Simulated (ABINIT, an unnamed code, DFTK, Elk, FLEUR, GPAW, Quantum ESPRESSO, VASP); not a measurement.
**PbF2: 9 runs at one level of theory**

```xyz
3
Lattice="0.0000 2.9637 2.9637 2.9637 0.0000 2.9637 2.9637 2.9637 0.0000" Properties=species:S:1:pos:R:3 pbc="T T T"
Pb    0.0000    0.0000    0.0000
F     4.4455    4.4455    4.4455
F     1.4818    1.4818    1.4818
```

Alike in all runs: task single point; functional PBE; k mesh 8 × 8 × 8; occupations fermi-dirac, width 0.05 eV; no spin polarisation; no spin-orbit coupling. Pressure is positive in compression and, in plane waves, holds the error of the finite cutoff, which the unnamed code's Pulay term estimates and takes out.

```
                        program and potentials  plane-wave cutoff (eV)                             notes  band gap (eV)  pressure (GPa)
         Elk, all-electron APW+lo, large basis                       -                                 -           4.42               -
  DFTK, PseudoDojo SR PBE 0.4.1 standard (PBE)                    1143                                 -           4.43            2.68
    GPAW, GPAW PAW data sets (gpaw-data 1.2.1)                     800                                 -           4.35            1.32
     Quantum ESPRESSO, SSSP 1.3 efficiency PBE                     748                                 -           4.41            2.70
        unnamed, unnamed-code PAW (earlier soft set)                     420  Pulay term of +0.27 GPa included           4.43            2.69
unnamed code, all-electron LAPW, scalar-relativistic                       -                                 -           4.41            2.69
                    FLEUR, all-electron, FLAPW                       -                                 -           4.42               -
           VASP, PBE PAW files F, Pb_d, 520 eV                     520                                 -           4.42            2.48
                      ABINIT, JTH PAW PBE v2.0                     626                                 -           4.42            2.51
```

The band gap spans 4.35 (GPAW, GPAW PAW data sets (gpaw-data 1.2.1)) to 4.43 eV (DFTK, PseudoDojo SR PBE 0.4.1 standard (PBE)), with all-electron results at 4.41 to 4.42. The pressure spans 1.32 (GPAW, GPAW PAW data sets (gpaw-data 1.2.1)) to 2.70 GPa (Quantum ESPRESSO, SSSP 1.3 efficiency PBE), with all-electron results at 2.69. Spin-orbit coupling, left out here, moves the band edges of heavy atoms. The gap is indirect and read on the mesh alone.

The functional is the same throughout but for its coding, so the spread measures potentials, basis and numerics; runs on potential files found faulty are left out.

Cost (inputs of 3 atoms): PBE single point in the unnamed code (2 runs), 1.1 to 6.5 s each on 1 to 2 threads. The hosts were shared, and the unnamed code was a development build. The version of Quantum ESPRESSO was 7.5.
